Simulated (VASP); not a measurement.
The system is GaP.

```
CELL_PARAMETERS angstrom
3.84172 0.00000 0.00000
-1.92086 3.32703 0.00000
0.00000 0.00000 6.33293
ATOMIC_POSITIONS crystal
Ga 0.33333 0.66667 0.00005
Ga 0.66667 0.33333 0.50005
P 0.33333 0.66667 0.37395
P 0.66667 0.33333 0.87395
```

Measurements of this composition are mostly on another form, of space group No. 216.

```yaml
Program: VASP 6.6.1
Task: relaxation of cell and atoms
Functional: PBE
Potentials_or_basis: VASP PAW PBE potentials, release 64 (Ga_d_GW, P_GW)
Cutoff: 630 eV
k_mesh: 8 × 8 × 4
Occupations: fermi-dirac, width 0.05 eV
Spin: no spin polarisation
```

At the start: pressure 2.3 GPa; volume 20.24 Å³/atom.

Question: Where does the relaxation end?

Answer: Over 3 steps the energy falls by 4.0 meV/atom and the volume is 20.80 Å³/atom (+2.8 %); space group P6_3mc (No. 186, to 0.05 Å).

Step by step:
```
step  energy change (eV)  largest force (eV/Å)  pressure (GPa)  volume (Å³)
   1              0.0000                0.0031            2.33        80.94
   2             -0.0115                0.0148           -1.04        84.45
   3             -0.0160                0.0086           -0.06        83.20
```

Final structure:
```xyz
4
Lattice="3.8772 0.0000 0.0000 -1.9386 3.3578 0.0000 0.0000 0.0000 6.3906" Properties=species:S:1:pos:R:3 pbc="T T T"
Ga    0.0000    2.2385    0.0004
Ga    1.9386    1.1193    3.1957
P     0.0000    2.2385    2.3896
P     1.9386    1.1193    5.5849
```

Run time: the PBE cell relaxation behind this (4 atoms in its input) took 83 s of wall time on one MPI rank of Intel Xeon Platinum 8559C (Emerald Rapids). Launch command: `mpirun -np 1 vasp_std > vasp.out`. The host was shared with other jobs, which can slow a run.
